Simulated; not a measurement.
A point defect in Si

Level of theory: DFT PBE, scalar-relativistic, plane waves, PAW. (420 eV cutoff, 2×2×2 k-mesh, Gaussian smearing of 0.01 eV, collinear spin in charge 0 alone)

Host crystal, relaxed:

```
Si
1.0
     0.00000    2.73505    2.73505
     2.73505    0.00000    2.73505
     2.73505    2.73505    0.00000
Si
2
Direct
  0.75000 0.75000 0.75000
  0.50000 0.50000 0.50000
```

Supercell of 54 atoms, rows in host cell vectors: 0 0 -3; 0 -3 0; -3 0 0. Atoms relax at the host's cell from a start displaced at random by 0.06 Å near the defect, so other minima may exist. The cell is small, so energies carry finite-size errors of tenths of an eV. The host's Kohn–Sham gap is 0.61 eV. Atoms are taken from and returned to the elements' standard states. Charged cells are corrected for image charges with the computed static dielectric tensor (mean 13.0) and aligned with the host's potential at far atoms (alignment terms reach 0.23 eV). No band-filling term is added, and the Fermi level counts from the host's valence band top.

Spin-orbit coupling is left out, which matters for the bands and energies of heavy elements. Starting moments were lost in some runs.

The defect is a foreign atom on a Si site at (0.750, 0.750, 0.750) of the host cell.

| charge | E_f at the valence band top (eV) | over the neutral state (eV) | moment (μB) | largest move (Å) | atoms near the site |
| --- | --- | --- | --- | --- | --- |
| +1 | 1.26 | -0.48 | 0.00 | 0.25 | 4 Si at 2.62 Å |
| 0 | 1.74 | 0.00 | 0.00 | 0.27 | 4 Si at 2.63 Å |

Among the charges computed the stable one is +1 at the valence band top, changing to 0 at 0.48 eV. In charge 0 the cell has partly filled bands: a level of the defect may be part filled, the carrier may sit in the host's bands, or levels may cross between the k points, so transitions that involve it are doubtful.

Which element is it? Judge by the nearest distance in charge 0 and covalent radii.
A. Cu
B. B
C. Ni
D. S
E. Bi

E. The nearest neighbour is Si at 2.63 Å, and the summed covalent radii with Si are 1.95 Å for B, 2.59 Å for Bi, 2.43 Å for Cu, 2.35 Å for Ni, 2.16 Å for S, so Bi fits best. Bonds can miss such sums by a tenth of an ångström or more.

Cost: 3 runs of about 58 core-minutes in all, on AMD EPYC (Zen 3) (shared hosts).